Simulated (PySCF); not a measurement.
# SnP (I4mm) in PySCF: a series of runs

Runs on SnP. Level: PBE. Tasks: density of states.

All numbers are computed with PySCF 2.14.0; they aren't measurements. Logs are shortened: lines on timing, memory, paths and dates and some standing lists are left out, and cuts for length are marked.

## 1. The structure

The structure is tetragonal, space group I4mm (No. 107). The conventional cell has a = 3.841 Å, b = 3.841 Å, c = 6.070 Å, α = 90.00°, β = 90.00°, γ = 90.00°. Sn (site symmetry 4mm) has 5 P at 2.61 to 2.75 Å as nearest neighbours. P (site symmetry 4mm) has 5 Sn at 2.61 to 2.75 Å as nearest neighbours.

The cell comes from a database or a generator and needn't be the stable form of this composition.

## 2. Density of states, PBE

run.py reads:

```python
import json
import numpy as np
from pyscf.pbc import gto, scf, dft, df

cell = gto.Cell()
cell.a = '''
 -1.9203422812    1.9203422812    3.0350411077
  1.9203422812   -1.9203422812    3.0350411077
  1.9203422812    1.9203422812   -3.0350411077'''
cell.atom = '''
Sn   0.0000000000    0.0000000000    0.0036960731
P    0.0000000000    0.0000000000    3.4683970242'''
cell.unit = 'A'
cell.basis = {'P': 'DZVP-MOLOPT-SR-GTH-q5', 'Sn': 'DZVP-MOLOPT-SR-GTH-q4'}
cell.pseudo = {'P': 'GTH-PBE-q5', 'Sn': 'GTH-PBE-q4'}
cell.ke_cutoff = 40  # hartree
cell.exp_to_discard = 0.05
cell.precision = 1e-08
cell.space_group_symmetry = True
cell.symmorphic = False
cell.max_memory = 4900  # MB
cell.verbose = 4
cell.build()

res = {}
kpts = cell.make_kpts([10, 10, 10], space_group_symmetry=True, time_reversal_symmetry=True)
cell.space_group_symmetry = False  # the mesh holds the operations; no search on the supercells of the integral code
mf = dft.KRKS(cell, kpts, xc='pbe')
mf = mf.multigrid_numint()
mf = mf.smearing(sigma=0.00183747, method='fermi')  # hartree
mf.conv_tol = 1e-07
mf.max_cycle = 60

mf.kernel()
res.update(converged=bool(mf.converged), e_tot=mf.e_tot, nelec=cell.nelectron, nao=cell.nao, mesh=list(map(int, cell.mesh)), a=cell.lattice_vectors().tolist(), coords=cell.atom_coords().tolist(),
           mo_energy=[np.real(x).tolist() for x in mf.mo_energy], mo_occ=[np.real(x).tolist() for x in mf.mo_occ])
res.update(e_free=mf.e_free, e_zero=mf.e_zero)
res.update(kpts=kpts.kpts_scaled_ibz.tolist(), weights=kpts.weights_ibz.tolist())
res['parts'] = {k: float(np.real(v)) for k, v in mf.scf_summary.items() if np.isscalar(v)}
json.dump(res, open('results.json', 'w'))
if not mf.converged:
    raise SystemExit('SCF not converged')

print('levels (eV)')
for i, kp in enumerate(res['kpts'][:40]):
    print('k %7.4f %7.4f %7.4f  ' % tuple(kp), ' '.join('%.3f' % (x * 27.211386) for x in res['mo_energy'][i][:10]))

mf = mf.to_khf()  # unfold to the whole mesh
kpts = mf.kpts
# Mulliken populations
dm, s = np.asarray(mf.make_rdm1()), np.asarray(mf.get_ovlp())
sites = cell.aoslice_by_atom()[:, 2:]
tot = np.einsum('kij,kji->i', dm, s).real / len(kpts)
res['mulliken'] = [cell.atom_charge(i) - tot[a0:a1].sum() for i, (a0, a1) in enumerate(sites)]
print('Mulliken charges', np.round(res['mulliken'], 5))

# density of states, Gaussians of 0.15 eV
e = np.asarray(mf.mo_energy).real.reshape(1, -1) * 27.211386
ef = mf.get_fermi()
ef = np.max(ef) * 27.211386
x = np.arange(-15, 10.01, 0.1) + round(ef, 1)
dos = np.exp(-((x[:, None, None] - e) / 0.15) ** 2 / 2).sum(-1).T / (0.15 * np.sqrt(2 * np.pi) * len(kpts)) * 2
res.update(dos_e=x.tolist(), dos=dos.tolist())
for a, b in zip(x[::5], dos.T[::5]):
    print('%8.2f' % a, ' '.join('%9.4f' % y for y in b))

# density on a uniform mesh
grids = dft.gen_grid.UniformGrids(cell)
grids.mesh = [23, 23, 23]
grids.build()
ni = dft.numint.KNumInt()
rho = [ni.get_rho(cell, x, grids, kpts) for x in [dm]]
np.save('rho.npy', np.reshape(rho, (-1, *grids.mesh)))
res['done'] = True
json.dump(res, open('results.json', 'w'))
```

Potentials or basis: DZVP-MOLOPT-SR/GTH-PBE (potentials made for PBE).

Started as:

```bash
$ OMP_NUM_THREADS=2 python -u run.py > log
```

Output:

```text
pyscf/pbc/gto/cell.py:1403: UserWarning: Electron number 9 and spin 0 are not consistent in cell

  warnings.warn('Electron number %d and spin %d are not consistent '
Discarded 0 diffused primitive functions, 0 contracted functions

PySCF version 2.14.0

[INPUT] verbose = 4
[INPUT] num. atoms = 2
[INPUT] num. electrons = 9
[INPUT] charge = 0
[INPUT] spin (= nelec alpha-beta = 2S) = 0
[INPUT] symmetry False subgroup None
[INPUT] Mole.unit = A
[INPUT] Symbol           X                Y                Z      unit          X                Y                Z       unit  Magmom
[INPUT]  1 Sn     0.000000000000   0.000000000000   0.003696073100 AA    0.000000000000   0.000000000000   0.006984565895 Bohr   0.0
[INPUT]  2 P      0.000000000000   0.000000000000   3.468397024200 AA    0.000000000000   0.000000000000   6.554320466994 Bohr   0.0

nuclear repulsion = -10.7840078738606
number of shells = 6
number of NR pGTOs = 81
number of NR cGTOs = 26
basis = {'P': 'DZVP-MOLOPT-SR-GTH-q5', 'Sn': 'DZVP-MOLOPT-SR-GTH-q4'}
ecp = {}
lattice vectors  a1 [-3.628920977, 3.628920977, 5.735396470]
                 a2 [3.628920977, -3.628920977, 5.735396470]
                 a3 [3.628920977, 3.628920977, -5.735396470]
dimension = 3
low_dim_ft_type = None
Cell volume = 302.119
exp_to_discard = 0.05
rcut = 31.242149115887468 (nimgs = [6 6 7])
precision = 1e-08
pseudo = {'P': 'GTH-PBE-q5', 'Sn': 'GTH-PBE-q4'}
ke_cutoff = 40
    = [23 23 23] mesh (12167 PWs)
[Cell] Point group symbol:  4mm
time reversal: True
k-points in IBZ                         weights
  0:  0.000000,  0.000000,  0.000000    1/1000
  1:  0.500000,  0.000000,  0.500000    4/1000
  2:  0.500000,  0.500000, -0.000000    2/1000
  3:  0.500000,  0.500000,  0.500000    1/1000
  4:  0.600000,  0.000000,  0.400000    8/1000
  5:  0.600000,  0.400000, -0.000000    4/1000
[... 94 lines left out ...]
100:  0.900000,  0.900000,  0.800000    8/1000
101:  0.900000,  0.900000,  0.900000    8/1000

******** <class 'pyscf.pbc.scf.smearing.SmearingKsymAdaptedKRKS'> ********
method = SmearingKsymAdaptedKRKS
initial guess = minao
damping factor = 0
level_shift factor = 0
DIIS = <class 'pyscf.scf.diis.CDIIS'>
diis_start_cycle = 1
diis_space = 8
diis_damp = 0
SCF conv_tol = 1e-07
SCF conv_tol_grad = None
SCF max_cycles = 60
direct_scf = True
direct_scf_tol = 1e-13

******** PBC SCF flags ********
N kpts (BZ) = 1000
N kpts (IBZ) = 102
Exchange divergence treatment (exxdiv) = ewald
    madelung (= occupied orbital energy shift) = 0.043029586596220526
    Total energy shift due to Ewald probe charge = -1/2 * Nelec*madelung = -0.193633139683
DF object = <pyscf.pbc.df.fft.FFTDF object>
XC functionals = pbe
small_rho_cutoff = 0
Uniform grid, mesh = [23 23 23]
Set gradient conv threshold to 0.000316228
nelec by numeric integration = 9.000000000000004
init E= -10.0154786934431
    sigma = 0.00183747  Optimized mu = 0.270021099817  entropy = 0.0695801437399
nelec by numeric integration = 8.999999999999996
    Total E(T) = -10.0776975725889  Free energy = -10.0778254240157  E0 = -10.0777614983023
cycle= 1 E= -10.0776975725889  delta_E= -0.0622  |g|= 0.642  |ddm|= 23.9
    sigma = 0.00183747  Optimized mu = 0.269956854075  entropy = 0.0744404302075
nelec by numeric integration = 8.999999999999998
    Total E(T) = -10.0767302590007  Free energy = -10.076867041058  E0 = -10.0767986500293
cycle= 2 E= -10.0767302590007  delta_E= 0.000967  |g|= 0.817  |ddm|= 3.86
    sigma = 0.00183747  Optimized mu = 0.266002883911  entropy = 0.0705316451468
nelec by numeric integration = 9.0
    Total E(T) = -10.080189224024  Free energy = -10.080318823806  E0 = -10.080254023915
cycle= 3 E= -10.080189224024  delta_E= -0.00346  |g|= 0.0208  |ddm|=  2.1
    sigma = 0.00183747  Optimized mu = 0.266351141673  entropy = 0.0704168561641
nelec by numeric integration = 8.999999999999998
    Total E(T) = -10.0801923494132  Free energy = -10.0803217382739  E0 = -10.0802570438436
cycle= 4 E= -10.0801923494132  delta_E= -3.13e-06  |g|= 0.00487  |ddm|= 0.109
    sigma = 0.00183747  Optimized mu = 0.266375265269  entropy = 0.0704514487632
nelec by numeric integration = 9.0
    Total E(T) = -10.0801924902609  Free energy = -10.0803219426845  E0 = -10.0802572164727
cycle= 5 E= -10.0801924902609  delta_E= -1.41e-07  |g|= 0.000977  |ddm|= 0.0221
    sigma = 0.00183747  Optimized mu = 0.266373074635  entropy = 0.0704444849056
nelec by numeric integration = 9.0
    Total E(T) = -10.0801925105301  Free energy = -10.0803219501578  E0 = -10.080257230344
cycle= 6 E= -10.0801925105301  delta_E= -2.03e-08  |g|= 0.000148  |ddm|= 0.00298
    sigma = 0.00183747  Optimized mu = 0.266373001538  entropy = 0.0704448486653
nelec by numeric integration = 9.0
    Total E(T) = -10.080192509916  Free energy = -10.0803219502121  E0 = -10.0802572300641
Extra cycle  E= -10.080192509916  delta_E= 6.14e-10  |g|= 0.000139  |ddm|= 0.000831
converged SCF energy = -10.080192509916
levels (eV)
k  0.0000  0.0000  0.0000   -5.863 5.188 5.725 5.725 6.179 11.135 12.046 12.046 12.899 15.991
k  0.5000  0.0000  0.5000   -3.658 -1.268 5.190 6.360 7.947 9.082 9.478 10.177 17.553 19.041
k  0.5000  0.5000 -0.0000   -2.844 1.214 1.539 3.196 4.348 9.111 13.622 16.120 17.210 17.854
k  0.5000  0.5000  0.5000   -3.638 0.084 3.874 4.067 4.067 10.178 15.178 15.401 15.401 18.211
k  0.6000  0.0000  0.4000   -4.095 -0.617 5.259 6.249 8.006 9.344 9.396 10.544 16.647 17.750
k  0.6000  0.4000 -0.0000   -3.372 1.097 2.643 3.370 4.638 9.300 13.094 15.108 16.711 17.352
[... 32 lines left out ...]
k  0.8000  0.5000  0.4000   -3.987 0.385 3.146 3.996 7.268 10.988 12.250 12.584 14.980 19.129
k  0.8000  0.5000  0.5000   -3.748 -0.448 3.227 5.202 7.248 10.714 11.099 12.705 15.058 19.175
Mulliken charges [ 0.54403 -0.54403]
   -7.70    0.0000
   -7.20    0.0000
   -6.70    0.0000
   -6.20    0.0010
   -5.70    0.1430
   -5.20    0.3248
[... 43 lines left out ...]
   16.80    0.6010
   17.30    0.7629
```

Wall time 2.6 min (2 threads of AMD EPYC 7R43 (Zen 3), shared host); peak memory 4.5 GiB.

Results:

| Property | Result |
| --- | --- |
| Free energy | -274.2995 eV |
| Band gap on the k mesh | none (metal or under the smearing width) |
| Mulliken charges | Sn +0.54; P -0.54 e |

States per cell in windows of 0.5 eV (zero at the Fermi level; states under -8 eV left out):
| from (eV) | total |
| --- | --- |
| -8.0 | 0.42 |
| -7.5 | 0.45 |
| -7.0 | 0.34 |
| -6.5 | 0.24 |
| -6.0 | 0.18 |
| -5.5 | 0.28 |
| -5.0 | 0.38 |
| -4.5 | 0.48 |
| -4.0 | 0.45 |
| -3.5 | 0.66 |
| -3.0 | 0.57 |
| -2.5 | 0.69 |
| -2.0 | 0.61 |
| -1.5 | 0.46 |
| -1.0 | 0.33 |
| -0.5 | 0.24 |
| 0.0 | 0.30 |
| 0.5 | 0.42 |
| 1.0 | 0.29 |
| 1.5 | 0.29 |
| 2.0 | 0.55 |
| 2.5 | 0.67 |
| 3.0 | 0.76 |
| 3.5 | 0.54 |
| 4.0 | 0.65 |
| 4.5 | 0.74 |
| 5.0 | 0.50 |
| 5.5 | 0.51 |
| 6.0 | 0.41 |
| 6.5 | 0.45 |
| 7.0 | 0.45 |
| 7.5 | 0.55 |

Caveat: Mulliken charges move with the basis; the basis of atomic orbitals isn't converged, which shifts pressures, moduli and gaps.

## 3. Density of states, PBE

Edit run.py of step 2 so:

```diff
@@ -15,4 +15,4 @@
 cell.pseudo = {'P': 'GTH-PBE-q5', 'Sn': 'GTH-PBE-q4'}
-cell.ke_cutoff = 40  # hartree
-cell.exp_to_discard = 0.05
+cell.ke_cutoff = 50  # hartree
+cell.exp_to_discard = 0.02
 cell.precision = 1e-08
@@ -20,3 +20,3 @@
 cell.symmorphic = False
-cell.max_memory = 4900  # MB
+cell.max_memory = 2940  # MB
 cell.verbose = 4
```

Potentials or basis: DZVP-MOLOPT-SR/GTH-PBE (potentials made for PBE).

Started as:

```bash
$ OMP_NUM_THREADS=2 python -u run.py > log
```

Output:

```text
pyscf/pbc/gto/cell.py:1403: UserWarning: Electron number 9 and spin 0 are not consistent in cell

  warnings.warn('Electron number %d and spin %d are not consistent '
Discarded 0 diffused primitive functions, 0 contracted functions

PySCF version 2.14.0

[INPUT] verbose = 4
[INPUT] num. atoms = 2
[INPUT] num. electrons = 9
[INPUT] charge = 0
[INPUT] spin (= nelec alpha-beta = 2S) = 0
[INPUT] symmetry False subgroup None
[INPUT] Mole.unit = A
[INPUT] Symbol           X                Y                Z      unit          X                Y                Z       unit  Magmom
[INPUT]  1 Sn     0.000000000000   0.000000000000   0.003696073100 AA    0.000000000000   0.000000000000   0.006984565895 Bohr   0.0
[INPUT]  2 P      0.000000000000   0.000000000000   3.468397024200 AA    0.000000000000   0.000000000000   6.554320466994 Bohr   0.0

nuclear repulsion = -10.7840078738606
number of shells = 6
number of NR pGTOs = 81
number of NR cGTOs = 26
basis = {'P': 'DZVP-MOLOPT-SR-GTH-q5', 'Sn': 'DZVP-MOLOPT-SR-GTH-q4'}
ecp = {}
[... 163 lines left out ...]
nelec by numeric integration = 8.999999999999996
    Total E(T) = -10.0801921588491  Free energy = -10.0803216118379  E0 = -10.0802568853435
cycle= 5 E= -10.0801921588491  delta_E= -1.41e-07  |g|= 0.000971  |ddm|= 0.022
    sigma = 0.00183747  Optimized mu = 0.266373061004  entropy = 0.0704448271361
nelec by numeric integration = 9.0
    Total E(T) = -10.0801921789794  Free energy = -10.0803216192359  E0 = -10.0802568991077
cycle= 6 E= -10.0801921789794  delta_E= -2.01e-08  |g|= 0.000147  |ddm|= 0.00297
    sigma = 0.00183747  Optimized mu = 0.266372991242  entropy = 0.0704451831876
nelec by numeric integration = 8.999999999999996
    Total E(T) = -10.0801921783778  Free energy = -10.0803216192885  E0 = -10.0802568988331
Extra cycle  E= -10.0801921783778  delta_E= 6.02e-10  |g|= 0.000139  |ddm|= 0.000826
converged SCF energy = -10.0801921783778
levels (eV)
k  0.0000  0.0000  0.0000   -5.863 5.188 5.725 5.725 6.179 11.135 12.046 12.046 12.899 15.991
k  0.5000  0.0000  0.5000   -3.658 -1.268 5.190 6.360 7.947 9.082 9.478 10.177 17.553 19.041
k  0.5000  0.5000 -0.0000   -2.844 1.214 1.539 3.196 4.348 9.111 13.622 16.120 17.210 17.854
k  0.5000  0.5000  0.5000   -3.638 0.084 3.874 4.067 4.067 10.178 15.178 15.401 15.401 18.211
k  0.6000  0.0000  0.4000   -4.095 -0.617 5.259 6.249 8.006 9.344 9.396 10.544 16.647 17.750
k  0.6000  0.4000 -0.0000   -3.372 1.097 2.643 3.370 4.638 9.300 13.094 15.108 16.711 17.352
[... 32 lines left out ...]
k  0.8000  0.5000  0.4000   -3.987 0.385 3.146 3.996 7.268 10.988 12.250 12.584 14.980 19.129
k  0.8000  0.5000  0.5000   -3.748 -0.448 3.227 5.202 7.248 10.714 11.099 12.705 15.058 19.175
Mulliken charges [ 0.54405 -0.54405]
   -7.70    0.0000
   -7.20    0.0000
   -6.70    0.0000
   -6.20    0.0010
   -5.70    0.1430
   -5.20    0.3248
[... 43 lines left out ...]
   16.80    0.6009
   17.30    0.7629
```

It took 7.6 min on 2 threads of Intel Xeon at 2.50GHz (Skylake/Cascade Lake), shared host; peak memory 2.7 GiB.

What came out:

* Free energy: -274.2995 eV
* Band gap on the k mesh: none (metal or under the smearing width)
* Mulliken charges: Sn +0.54; P -0.54 e

Levels at points of the mesh, in eV from the Fermi level:
| k point | band 1 | band 2 | band 3 | band 4 | band 5 | band 6 | band 7 | band 8 | band 9 | band 10 |
| --- | --- | --- | --- | --- | --- | --- | --- | --- | --- | --- |
| (0.00, 0.00, 0.00) | -13.11 | -2.06 | -1.52 | -1.52 | -1.07 | 3.89 | 4.80 | 4.80 | 5.65 | 8.74 |
| (0.50, 0.00, 0.50) | -10.91 | -8.52 | -2.06 | -0.89 | 0.70 | 1.83 | 2.23 | 2.93 | 10.30 | 11.79 |
| (0.50, 0.50, 0.00) | -10.09 | -6.03 | -5.71 | -4.05 | -2.90 | 1.86 | 6.37 | 8.87 | 9.96 | 10.61 |
| (0.50, 0.50, 0.50) | -10.89 | -7.16 | -3.37 | -3.18 | -3.18 | 2.93 | 7.93 | 8.15 | 8.15 | 10.96 |

States per cell in windows of 1 eV (zero at the Fermi level; states under -8 eV left out):
| from (eV) | total |
| --- | --- |
| -8.0 | 0.87 |
| -7.0 | 0.58 |
| -6.0 | 0.46 |
| -5.0 | 0.86 |
| -4.0 | 1.11 |
| -3.0 | 1.26 |
| -2.0 | 1.07 |
| -1.0 | 0.57 |
| 0.0 | 0.72 |
| 1.0 | 0.58 |
| 2.0 | 1.22 |
| 3.0 | 1.29 |
| 4.0 | 1.39 |
| 5.0 | 1.01 |
| 6.0 | 0.86 |
| 7.0 | 1.01 |

Caveat: Mulliken charges move with the basis; the basis of atomic orbitals isn't converged, which shifts pressures, moduli and gaps.
